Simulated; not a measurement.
# SrAs2Ru2 (I4/mmm): settings compared

The runs below take SrAs2Ru2 through band structure, with r2SCAN, PBE, LDA.

Everything below comes from runs of the program. Logs are shortened: lines on timing, memory, paths and dates and some standing lists are left out, and cuts for length are marked.

## (1) The structure

The structure is tetragonal, space group I4/mmm (No. 139). Conventional cell: a = 4.175 Å, b = 4.175 Å, c = 11.401 Å, α = 90.00°, β = 90.00°, γ = 90.00°. Ru (site symmetry -4m2) has 4 As at 2.42 Å as nearest neighbours. Sr (site symmetry 4/mmm) is surrounded by 8 As at 3.37 Å and 8 Ru at 3.53 Å. As (site symmetry 4mm) is surrounded by 4 Ru at 2.42 Å.

The cell is a database's computed one.

## (2) Band structure, r2SCAN, spin-orbit coupling, no magnetisation

Contents of input.yaml:

```yaml
crystal:
  lattice:
    - [-2.0874049957, 2.0874049957, 5.7004824007]
    - [2.0874049957, -2.0874049957, 5.7004824007]
    - [2.0874049957, 2.0874049957, -5.7004824007]
  atoms:
    - { symbol: Ru, position: [0.75, 0.25, 0.5] }
    - { symbol: Ru, position: [0.25, 0.75, 0.5] }
    - { symbol: Sr, position: [0.0, 0.0, 0.0] }
    - { symbol: As, position: [0.35677798, 0.35677798, 0.0] }
    - { symbol: As, position: [0.64322202, 0.64322202, 0.0] }
hamiltonian:
  xc: r2scan
  pseudopotentials: { kind: paw_fr }
magnetization:
  noncollinear: true
  spin_orbit: true
kpoints:
  mp_grid: { grid: [7, 7, 7] }
  band_path:
    path:
      - [[0.0, 0.0, 0.0], [0.0, 0.0, 0.5], [-0.0670440472, 0.0670440472, 0.5], [-0.2835220236, 0.2835220236, 0.2835220236], [0.0, 0.0, 0.0], [0.5, 0.5, -0.5], [0.2835220236, 0.7164779764, -0.2835220236], [0.0, 0.5, 0.0], [0.25, 0.25, 0.25], [0.5, 0.5, -0.0670440472], [0.5, 0.5, -0.5]]
      - [[0.0, 0.0, 0.5], [0.25, 0.25, 0.25]]
    npoints: 14
scf:
  occupations: { method: fermi_dirac, width: 0.05 }
  n_extra_bands: 12
output:
  forces: true
  stress: true
  eigenvalues: true
  fatbands: true
```

Potentials or basis: built-in PAW.

Started as:

```
$ dft run input.yaml --threads 2 --pin off --max-ram 5632MiB --backend cpu --events-out ev --progress --plain --runs-dir out
```

Log:

```text
Warning: RAYON_NUM_THREADS=2 ignored (pool sized by the plan → 2); use --threads N
basis.fft_grid_basis auto: the FFT boxes are laid along the combinations [[1, 0, 1], [0, 1, 1], [0, 0, 1]] of the cell's own vectors, 4.175, 4.175 and 6.420 Å long. The dense box has 32×32×48 points. Along the cell's own vectors, as sized, it would have 48×48×48, 2.25 times as many. Of the 16 symmetry operations that the crystal satisfies within crystal.symmetry.tolerance (time reversal apart; of a slab, those that keep its plane) the dense box along the cell's own vectors carries 16, and the one as laid loses 12 of those. basis.fft_grid_basis: typed keeps the cell's own vectors: state it where this run's energies or levels are differenced outside the engine with another run's, or held beside a run that keeps those vectors.
scf.n_extra_bands = 12 over 72 filled bands (N_el = 72.0): the run solves 84 bands
Engine: dft, x86_64-unknown-linux-gnu
Pseudopotentials: kind: paw_fr
Pseudopotential: Ru, paw_fr, valence charge 16, recommended cutoff 500 eV (meta_gga), Ru.paw#standard-fr
Pseudopotential: Sr, paw_fr, valence charge 10, recommended cutoff 500 eV (meta_gga), Sr.paw#standard-fr
Pseudopotential: As, paw_fr, valence charge 15, recommended cutoff 500 eV (meta_gga), As.paw#standard-fr
Functional definition: r2SCAN
  parameter k0 = 0.174
  parameter k1 = 0.065
  parameter a1 = 4.9479
  exchange = r2scan_x(k0 = k0, k1 = k1, a1 = a1)
  correlation = r2scan_c
non-collinear run that drives no moment, with spin-orbit: no starting moment large enough to seed its density (crystal.atoms[].spin), no starting occupations that ask for one, no magnetisation constraint and no magnetic field, so the semilocal B_xc is pinned to zero
Crystal: 5 atoms, lattice volume = 99.354 Å³
Basis set: ecut = 500 eV, 2509 PW (Γ), FFT grids on a1+a3, a2+a3, a3, exchange–correlation on 128×128×192 points (64 copies of the dense FFT grid, shifted against one another)
Bands: 84, of which v1, the nominal top of the filled ones, is band 72 counted from 1 (71 counted from 0)
Symmetry: 16 space group operations + 16 with time reversal
Magnetic group: BNS 139.532 (UNI 1192), of the structure as read, at distance tolerance 4.6e-5 Å
k-points: 40 of 343
Projection manifold: j_resolved (fully-relativistic pseudo-atomic orbitals)
Non-local potential: Ru, projectors of the file, l = 0: 3, l = 1: 4, l = 2: 4, l = 3: 2
Non-local potential: Sr, projectors of the file, l = 0: 3, l = 1: 4, l = 2: 4
Non-local potential: As, projectors of the file, l = 0: 2, l = 1: 4, l = 2: 6, l = 3: 2
PAW form: soft (Blöchl's): semilocal exchange-correlation on the pseudo side does not see the compensation charge
PAW frozen core: Ru, regenerated for the run's functional (the file was generated under x = pbe(κ = 0.804, μ = 0.2195149727645171), c = pbe(β = 0.06672455060314922))
PAW frozen core: Sr, regenerated for the run's functional (the file was generated under x = pbe(κ = 0.804, μ = 0.2195149727645171), c = pbe(β = 0.06672455060314922))
PAW frozen core: As, regenerated for the run's functional (the file was generated under x = pbe(κ = 0.804, μ = 0.2195149727645171), c = pbe(β = 0.06672455060314922))
PAW one-centre angular grid: Ru, 590 points (default); XC on 224 Gauss nodes
PAW one-centre angular grid: Sr, 302 points (default); XC on 160 Gauss nodes
PAW one-centre angular grid: As, 590 points (default); XC on 257 of its mesh's 2695 points in the sphere
Initial density: superposition of atomic densities (chi_scale 0.1, normalization cell, long waves kept (reshape's long-wave potential 0.01 eV rms))
Initial wavefunctions: pseudopotential atomic-orbital guess
[... 11 lines left out ...]
SCF iter   9: F=—  HF=-25046.215673 eV  |F-HF|=—  |Δ(HF+E_count)|=   2.47e-5  Δρ=1.42e-4  dr2=9.66e-5  dr2_τ=3.90e-7  dr2_m=0.00e0 (ungated)  ethr=2.78e-7  |M|=0.00e0 ∫|m|=0.00e0 μB  |m|>n=0.0e0 m-floor=0.0e0 τ_xc=0.0e0  β_m=0.89  ⟨swp⟩=1.0  Hψ=1600  notcnv=0  defer=160
SCF iter  10: F=—  HF=-25046.215832 eV  |F-HF|=—  |Δ(HF+E_count)|=   1.59e-4  Δρ=2.67e-5  dr2=5.29e-7  dr2_τ=6.34e-9  dr2_m=0.00e0 (ungated)  ethr=1.34e-7  |M|=0.00e0 ∫|m|=0.00e0 μB  |m|>n=0.0e0 m-floor=0.0e0 τ_xc=0.0e0  β_m=0.95  ⟨swp⟩=2.0  Hψ=2181  notcnv=0  defer=160
SCF iter  11: F=-25046.215832 eV  HF=-25046.215832 eV  |F-HF|=1.04e-8  |Δ(HF+E_count)|=   2.90e-7  Δρ=6.18e-6  dr2=3.59e-8  dr2_τ=1.17e-9  dr2_m=0.00e0 (ungated)  ethr=1.39e-10  |M|=0.00e0 ∫|m|=0.00e0 μB  |m|>n=0.0e0 m-floor=0.0e0 τ_xc=0.0e0  ⟨swp⟩=14.4  Hψ=8722  notcnv=0
SCF 1 converged in 11 iterations: F = -25046.215832 eV  dr2 = 3.59e-8
NSCF: frozen V_eff on 156 k-points
SCF converged after 11 iterations
Magnetization: |M| = 0.0000 μB,  M = (+0.0000, +0.0000, +0.0000) μB
Absolute magnetization: 0.0000 μB (∫|m|)
  site 0: m = (+0.0000, +0.0000, +0.0000) μB, |m| = 0.0000 μB  (R = 1.00 Å)
  site 1: m = (+0.0000, +0.0000, +0.0000) μB, |m| = 0.0000 μB  (R = 1.00 Å)
  site 2: m = (+0.0000, +0.0000, +0.0000) μB, |m| = 0.0000 μB  (R = 1.39 Å)
  site 3: m = (+0.0000, +0.0000, +0.0000) μB, |m| = 0.0000 μB  (R = 1.00 Å)
  site 4: m = (+0.0000, +0.0000, +0.0000) μB, |m| = 0.0000 μB  (R = 1.00 Å)
Free energy (F): -25046.215832 eV
Harris-Foulkes:  -25046.215832 eV  (|F-HF|=1.04e-8)
Internal energy: -25046.200986 eV  (E = F + TS)
E sigma→0 (E₀):  -25046.208409 eV
Entropy (-TS):   -0.014846 eV (-2.969 meV/atom)
Fermi energy:    14.069784 eV
--- Per-component energies (eV) ---
  E_band       = -849.738933
  E_kinetic    = 1489.217747
  E_local      = -8689.957616  (includes V_loc(G=0)·N_el)
  E_nonlocal   = -446.025908
  E_hartree    = 3845.694478
  E_xc         = -682.313099
  E_vxc        = -883.416049  (∫ρ·V_xc dr)
  E_paw        = -13350.969911  (= ΣΔE_a)
  E_vpaw       = -67.282145  (= ΣTr[D̂ρ^β])
  E_aug_tail   = 0.000161  (compensation charges beyond the density's cutoff)
  E_vtau       = 56.348797  (kinetic-family band-sum trace: ∫τ·v_τ [+ j·A + Jᵃ·Aᵃ] dr)
  E_ewald      = -7208.196305
  E_core_change = -3.650534  (= ΣΔE_core)
  E_smearing   = -0.014846  (= −TS)
  E_closure    = 0.000000  (closes the sum)
  Σ components = -25046.215832   (vs F -25046.215832, Δ=0.00e0)
--- Forces (eV/Å), atoms counted from 1 ---
  atom   1  Ru     0.00000000     0.00000000     0.00000000
  atom   2  Ru     0.00000000    -0.00000000     0.00000000
  atom   3  Sr     0.00000000     0.00000000     0.00000000
  atom   4  As    -0.00000000     0.00000000    -0.02730002
  atom   5  As     0.00000000    -0.00000000     0.02730002
  max |Σ_I F_I| component: 6.94e-18 eV/Å
--- Stress (GPa, compression-positive) ---
       -0.371357       0.000000      -0.000000
        0.000000      -0.371357      -0.000000
       -0.000000      -0.000000       0.130899
  P = ⅓ Tr σ = -0.2039 GPa (-2.039 kbar)
--- Band table (eV; the first three rows and the last of 40) ---
  k-point 0: bands = ["-60.3878", "-60.3878", "-60.3456", "-60.3456", "-32.0303", "-32.0303", "-31.9099", "-31.9099", "-28.8459", "-28.8459", "-28.6000", "-28.6000", "-28.5959", "-28.5959", "-28.5630", "-28.5630", "-22.9699", "-22.9699", "-22.9551", "-22.9551", "-22.9537", "-22.9537", "-22.9481", "-22.9481", "-22.9423", "-22.9423", "-22.2290", "-22.2290", "-22.2276", "-22.2276", "-22.2264", "-22.2264", "-22.2260", "-22.2260", "-22.2156", "-22.2156", "-22.2125", "-22.2125", "-5.1447", "-5.1447", "-4.0211", "-4.0211", "-4.0004", "-4.0004", "0.8722", "0.8722", "2.4047", "2.4047", "7.8387", "7.8387", "9.1096", "9.1096", "9.1589", "9.1589", "9.5239", "9.5239", "10.0807", "10.0807", "10.7579", "10.7579", "10.8274", "10.8274", "12.8470", "12.8470", "13.1212", "13.1212", "13.6621", "13.6621", "13.8843", "13.8843", "13.9607", "13.9607", "15.1518", "15.1518", "15.2686", "15.2686", "16.5032", "16.5032", "16.9706", "16.9706", "17.0368", "17.0368", "18.7013", "18.7013"]
  k-point 1: bands = ["-60.3837", "-60.3837", "-60.3495", "-60.3495", "-32.0193", "-32.0193", "-31.9215", "-31.9215", "-28.8247", "-28.8247", "-28.6255", "-28.6255", "-28.5955", "-28.5955", "-28.5619", "-28.5619", "-22.9704", "-22.9704", "-22.9560", "-22.9560", "-22.9538", "-22.9538", "-22.9469", "-22.9469", "-22.9419", "-22.9419", "-22.2305", "-22.2305", "-22.2284", "-22.2284", "-22.2267", "-22.2267", "-22.2261", "-22.2261", "-22.2153", "-22.2153", "-22.2125", "-22.2125", "-5.1606", "-5.1606", "-4.0561", "-4.0561", "-4.0028", "-4.0028", "1.1322", "1.1322", "2.4402", "2.4402", "8.1279", "8.1279", "8.7822", "8.7822", "9.3358", "9.3358", "9.6584", "9.6584", "10.1959", "10.1959", "10.4110", "10.4110", "10.9147", "10.9147", "12.6927", "12.6927", "13.0617", "13.0617", "13.2180", "13.2180", "13.4242", "13.4242", "13.5135", "13.5135", "14.8819", "14.8819", "15.4355", "15.4355", "15.8169", "15.8169", "17.3347", "17.3347", "17.8518", "17.8518", "18.2965", "18.2965"]
  k-point 2: bands = ["-60.3747", "-60.3747", "-60.3583", "-60.3583", "-31.9955", "-31.9955", "-31.9486", "-31.9486", "-28.7855", "-28.7855", "-28.6979", "-28.6979", "-28.5748", "-28.5748", "-28.5510", "-28.5510", "-22.9700", "-22.9700", "-22.9595", "-22.9595", "-22.9551", "-22.9551", "-22.9468", "-22.9468", "-22.9374", "-22.9374", "-22.2325", "-22.2325", "-22.2302", "-22.2302", "-22.2282", "-22.2282", "-22.2271", "-22.2271", "-22.2144", "-22.2144", "-22.2124", "-22.2124", "-5.1921", "-5.1921", "-4.1190", "-4.1190", "-4.0048", "-4.0048", "1.6667", "1.6667", "2.5329", "2.5329", "7.9755", "7.9755", "8.9679", "8.9679", "9.3092", "9.3092", "9.7780", "9.7780", "10.0404", "10.0404", "10.9692", "10.9692", "11.1368", "11.1368", "12.1084", "12.1084", "12.4551", "12.4551", "12.6596", "12.6596", "12.7578", "12.7578", "13.1465", "13.1465", "14.4201", "14.4201", "15.3941", "15.3941", "15.5884", "15.5884", "16.4068", "16.4068", "18.2060", "18.2060", "18.8578", "18.8578"]
  k-point 39: bands = ["-60.3856", "-60.3856", "-60.3477", "-60.3477", "-32.0244", "-32.0244", "-31.9160", "-31.9160", "-28.8343", "-28.8343", "-28.6090", "-28.6090", "-28.5982", "-28.5982", "-28.5651", "-28.5651", "-22.9703", "-22.9703", "-22.9565", "-22.9565", "-22.9519", "-22.9519", "-22.9473", "-22.9473", "-22.9424", "-22.9424", "-22.2302", "-22.2302", "-22.2292", "-22.2292", "-22.2270", "-22.2270", "-22.2241", "-22.2241", "-22.2155", "-22.2155", "-22.2124", "-22.2124", "-5.1581", "-5.1581", "-4.0438", "-4.0438", "-4.0155", "-4.0155", "1.5395", "1.5395", "1.8306", "1.8306", "8.0807", "8.0807", "8.9915", "8.9915", "9.1570", "9.1570", "9.7676", "9.7676", "10.2492", "10.2492", "10.3091", "10.3091", "10.5058", "10.5058", "12.3693", "12.3693", "13.3464", "13.3464", "13.4772", "13.4772", "13.8588", "13.8588", "14.8660", "14.8660", "15.0354", "15.0354", "15.4017", "15.4017", "16.7916", "16.7916", "17.2776", "17.2776", "17.8371", "17.8371", "17.9501", "17.9501"]
```

Wall time 2.9 min (2 threads of Intel Xeon 6975P-C (Granite Rapids), shared host); peak memory 1.9 GiB.

What came out:

| Property | Result |
| --- | --- |
| Free energy | -25046.2158 eV |
| Pressure | -0.2 GPa |
| Largest force | 0.027 eV/Å |
| Band gap on the k mesh | none (metal or under the smearing width) |

Forces on the atoms (eV/Å):
```
Ru   0.000  0.000  0.000
Ru   0.000  0.000  0.000
Sr   0.000  0.000  0.000
As   0.000  0.000 -0.027
As   0.000  0.000  0.027
```

Levels at the corners of the path, in eV from the Fermi level:
```csv
point,band 69,band 70,band 71,band 72,band 73,band 74,band 75,band 76
Γ,-0.19,-0.19,-0.11,-0.11,1.08,1.08,1.20,1.20
X,-0.87,-0.87,-0.76,-0.76,-0.74,-0.74,-0.62,-0.62
Y,-0.80,-0.80,-0.68,-0.68,-0.54,-0.54,-0.31,-0.31
S,-1.57,-1.57,-0.19,-0.19,1.09,1.09,1.38,1.38
Γ,-0.19,-0.19,-0.11,-0.11,1.08,1.08,1.20,1.20
Z,0.15,0.15,0.37,0.37,0.87,0.87,1.20,1.20
S1,-1.57,-1.57,-0.19,-0.19,1.09,1.09,1.38,1.38
N,-1.33,-1.33,-0.90,-0.90,1.32,1.32,1.60,1.60
P,-0.90,-0.90,-0.75,-0.75,-0.75,-0.75,-0.62,-0.62
Y1,-0.80,-0.80,-0.68,-0.68,-0.54,-0.54,-0.31,-0.31
Z,0.15,0.15,0.37,0.37,0.87,0.87,1.20,1.20
X,-0.87,-0.87,-0.76,-0.76,-0.74,-0.74,-0.62,-0.62
P,-0.90,-0.90,-0.75,-0.75,-0.75,-0.75,-0.62,-0.62
```

Caveat: the PAW data sets come from PBE, with cores solved anew for the run's functional, which leaves a small shift of forces and pressure.

(Continued in part 2 of 2.)
